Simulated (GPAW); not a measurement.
Cu:

```
CELL_PARAMETERS angstrom
0.00000 1.80750 1.80750
1.80750 0.00000 1.80750
1.80750 1.80750 0.00000
ATOMIC_POSITIONS crystal
Cu 0.00000 0.00000 0.00000
```

* Program: GPAW 26.7.0
* Task: relaxation of cell and atoms
* Functional: PBEsol
* Dispersion: D3
* Potentials or basis: PAW data sets generated in the run's folder for this functional
* Cutoff: 600 eV
* Basis: pw
* k mesh: 13 × 13 × 13
* Occupations: fermi-dirac, width 0.05 eV
* Spin: no spin polarisation

At the start: pressure -11.4 GPa; volume 11.81 Å³/atom.

Question: How do energy, volume and symmetry change on relaxing?

Answer: Over 4 steps the energy falls by 31.5 meV/atom and the volume is 10.96 Å³/atom (-7.2 %); space group Fm-3m (No. 225, to 0.05 Å).

Step by step:
| step | energy change (eV) | largest force (eV/Å) | pressure (GPa) | volume (Å³) |
| --- | --- | --- | --- | --- |
| 1 | 0.0000 | 0.0000 | -11.39 | 11.81 |
| 2 | -0.0230 | 0.0000 | -6.48 | 11.39 |
| 3 | -0.0312 | 0.0000 | 0.91 | 10.91 |
| 4 | -0.0315 | 0.0000 | -0.06 | 10.96 |

Final structure:
```cif
data_structure
_symmetry_space_group_name_H-M 'P 1'
_symmetry_Int_Tables_number 1
_cell_length_a 2.4934
_cell_length_b 2.4934
_cell_length_c 2.4934
_cell_angle_alpha 60.000
_cell_angle_beta 60.000
_cell_angle_gamma 60.000
_cell_volume 10.96
loop_
_atom_site_label
_atom_site_type_symbol
_atom_site_fract_x
_atom_site_fract_y
_atom_site_fract_z
_atom_site_occupancy
Cu1 Cu 0.00000 0.00000 0.00000 1
```

Caveat: with this Cu data set, volumes or pressures lay over 1.5 % or 2 GPa off other programs in two to four cells of ten; the real-space grid changes only in steps as the cell moves; pairwise dispersion overbinds metals, which lowers pressure and volume.

Cost: the PBEsol+D3 cell relaxation behind this took 41 s of wall time on one thread of Arm Neoverse V1. The host was shared with other jobs.
